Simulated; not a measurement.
One structure, 3 elements: NiTe, TePd, TePt

Plane-wave DFT with scalar-relativistic PAW potentials, cutoff 500 eV, Γ-centred meshes chosen by cell and gap, Gaussian smearing with energies taken to zero width. Every cell was relaxed (cell and atoms) in a run of its own, within the symmetry of its start. Functional: r2SCAN.

All members share space group P6_3/mmc and the same sites; only the element on one set of sites changes (Ni, Pd, Pt). Members needn't be the stable form of their composition. Energies over the elements, where given, are against the elements' standard states in the same functional (H₂, N₂, O₂ and halogens uncorrected, Hg as a solid). The first member:

Space group P6_3/mmc (No. 194). a = 3.992 Å, b = 3.992 Å, c = 5.295 Å, α = 90.00°, β = 90.00°, γ = 120.00°
```
atom site symmetry x y z
  Te    2c      -6m2  0.3333  0.6667  0.2500
  Ni    2a      -3m.  0.0000  0.0000  0.0000
```

```csv
compound,V (Å³/atom),a (Å),c (Å),energy over elements (eV/atom)
NiTe,18.27,3.992,5.295,-0.149
TePt,21.89,4.238,5.629,-0.186
```

**Question.** Predict the member with Pd.

**Answer.** V (Å³/atom) 21.73, a (Å) 4.182, c (Å) 5.739, energy over elements (eV/atom) -0.351. Interpolating linearly in period between Ni and Pt would give 20.08 Å³/atom (7.6 % too small), with -0.168 eV/atom over the elements. Over the whole series the volume grows at each step down the group; all are metallic on the mesh; binding against the elements is strongest for Pd. Pt is hardly larger than Pd here (21.89 against 21.73 Å³/atom), as one expects from the lanthanide contraction and relativistic shrinking of 6s.

Spin-orbit coupling is left out, which matters for the bands of heavy elements. Spin polarisation was left out, and a magnetic state may lie lower.

Timing: 7 timed runs behind this needed 7.5 s to 3.8 min of wall time each (median 40 s), on one thread of various Arm Neoverse and Intel Xeon processors (where recorded). Launch command of the longest: `dft run input.yaml --threads 1 --pin off --max-ram 2560MiB --backend cpu --events-out ev --progress --plain --runs-dir out`. Some hosts were shared, and the program was a development build.
